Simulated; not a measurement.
Input and command of a calculation (plane waves; scalar-relativistic PAW potentials unless the input names others):

```yaml
crystal:
  lattice:
    - [-1.2530569071, -2.1703582278, 0.0]
    - [1.2530569071, -2.1703582278, 0.0]
    - [0.0, 0.0, 10.3846513545]
  atoms:
    - { symbol: B, position: [1.0, 1.0, 0.4760664495] }
    - { symbol: B, position: [0.3333333333, 0.3333333333, 0.7933504557] }
    - { symbol: B, position: [0.6666666667, 0.6666666667, 0.1587824433] }
    - { symbol: "N", position: [1.0, 1.0, 0.7930692581] }
    - { symbol: "N", position: [0.3333333333, 0.3333333333, 0.1585012456] }
    - { symbol: "N", position: [0.6666666667, 0.6666666667, 0.4757852518] }
basis:
  ecutwfc: 420
kpoints:
  mp_grid: { grid: [10, 10, 3] }
hamiltonian:
  xc: pbe
  dispersion: d3bj
scf:
  occupations: { method: methfessel_paxton, width: 5.0 }
  max_iter: 100
output:
  forces: true
  eigenvalues: true
  stress: true
```

```bash
dft run input.yaml --threads 2 --pin off --max-ram 5120MiB --backend cpu --events-out ev --progress --plain --runs-dir out
```

Abridged log:
```
band count auto-derived: 34 (N_el = 24.0; filled up to band 12; 18 by the electrons, moments and atoms)
Pseudopotentials: kind: paw
Pseudopotential: B, paw, valence charge 3, recommended cutoff 420 eV (normal)
Pseudopotential: N, paw, valence charge 5, recommended cutoff 420 eV (normal)
Functional definition: PBE
Crystal: 6 atoms, lattice volume = 56.484 Å³
Basis set: ecut = 420 eV, 1085 PW (Γ), exchange–correlation on 36×36×144 points (8 copies of the dense FFT grid, shifted against one another)
Bands: 34, of which v1, the nominal top of the filled ones, is band 12 counted from 1 (11 counted from 0)
Symmetry: 6 space group operations
Space group: P3m1 (ITA 156), of the structure as read, at distance tolerance 3.8e-5 Å
k-points: 36 of 300 (time reversal used)
Initial density: superposition of atomic densities (neutral atoms: chi_scale 0, normalization atom), corrected by the library's trained network
Initial wavefunctions: pseudopotential atomic-orbital guess
Functional: x = pbe(κ = 0.804, μ = 0.21951497), c = pbe(β = 0.06672455)
SCF iter   1: F=—  HF=-1625.719532 eV  |F-HF|=—  |Δ(HF+E_count)|=         —  Δρ=1.15e-2  dr2=3.64e-2  ethr=1.77e-3  ⟨swp⟩=6.2  Hψ=5757  notcnv=0
SCF iter   2: F=—  HF=-1625.711293 eV  |F-HF|=—  |Δ(HF+E_count)|=   8.24e-3  S|Δr|=    0.00e0  Δρ=3.52e-3  dr2=5.33e-3  ethr=1.51e-4  ⟨swp⟩=2.0  Hψ=1944  notcnv=0
SCF iter   3: F=—  HF=-1625.710111 eV  |F-HF|=—  |Δ(HF+E_count)|=   1.18e-3  S|Δr|=    0.00e0  Δρ=1.32e-3  dr2=7.70e-4  ethr=2.22e-5  ⟨swp⟩=2.3  Hψ=1583  notcnv=0
SCF iter   4: F=—  HF=-1625.709905 eV  |F-HF|=—  |Δ(HF+E_count)|=   2.06e-4  S|Δr|=    0.00e0  Δρ=2.14e-4  dr2=1.95e-5  ethr=3.21e-6  ⟨swp⟩=1.5  Hψ=1356  notcnv=0
SCF iter   5: F=—  HF=-1625.709874 eV  |F-HF|=—  |Δ(HF+E_count)|=   3.09e-5  S|Δr|=    0.00e0  Δρ=2.53e-5  dr2=2.99e-7  ethr=8.11e-8  ⟨swp⟩=2.7  Hψ=2058  notcnv=0
SCF iter   6: F=-1625.709874 eV  HF=-1625.709874 eV  |F-HF|=2.90e-8  |Δ(HF+E_count)|=   2.60e-8  S|Δr|=    0.00e0  Δρ=9.40e-6  dr2=4.13e-8  ethr=4.17e-10  ⟨swp⟩=7.1  Hψ=5066  notcnv=0
SCF 1 converged in 6 iterations: F = -1625.709874 eV  dr2 = 4.13e-8
SCF converged after 6 iterations
Stability not checked: this state was not tested for a lower state beside it, because cold or Methfessel-Paxton smearing, or corrected tetrahedra, fill the levels in a way that the test cannot read (fill_not_monotonic; see scf.lower_state_search)
Free energy (F): -1625.709874 eV
Harris-Foulkes:  -1625.709874 eV  (|F-HF|=2.90e-8)
Internal energy: -1630.610287 eV  (E = F + TS)
E sigma→0 (E₀):  -1626.934977 eV
Entropy (-TS):   4.900413 eV (816.735 meV/atom)
Fermi energy:    6.335770 eV
Step filling:    the computed levels leave a gap of 4.3633 eV = 0.9 smearing widths at the electron count; against every level under it full and every level over it empty, smearing changes F+E_penalty+E_count by +2340.179 meV and its σ→0 estimate by +1115.076 meV
  E_disp       = -0.807869  (pairwise vdW)
--- Forces (eV/Å), atoms counted from 1 ---
  atom   1  B      0.00000000     0.00000000    -0.02556171
  atom   2  B      0.00000000     0.00000000    -0.01788522
  atom   3  B      0.00000000     0.00000000    -0.04797958
  atom   4  N      0.00000000     0.00000000     0.05408632
  atom   5  N      0.00000000     0.00000000     0.01174886
  atom   6  N      0.00000000     0.00000000     0.02559078
--- Stress (GPa, compression-positive) ---
       -5.646724       0.000000       0.000000
        0.000000      -5.646724       0.000000
        0.000000       0.000000      -2.799172
  P = ⅓ Tr σ = -4.6975 GPa (-46.975 kbar)
```

Q: Find the fault.

A: The fault is a smearing of electronvolts (scf.occupations: {"method": "gaussian", "width": 0.05} → {"method": "methfessel_paxton", "width": 5.0}, the first being the value of the sound run). Setting it back cures it. The run converged all the same, with an energy at zero smearing 184 meV/atom above the reference's, pressure -4.70 GPa, largest force 0.054 eV/Å, gap on the mesh 4.36 eV, so convergence alone doesn't show that an input is right. A reference run from the same start on usual settings converged with pressure -0.12 GPa, largest force 0.057 eV/Å, gap on the mesh 4.30 eV.

It took 0.85 s on 2 threads of AMD EPYC 9B45 (Zen 5), with other jobs on the host, peak memory 0.42 GiB.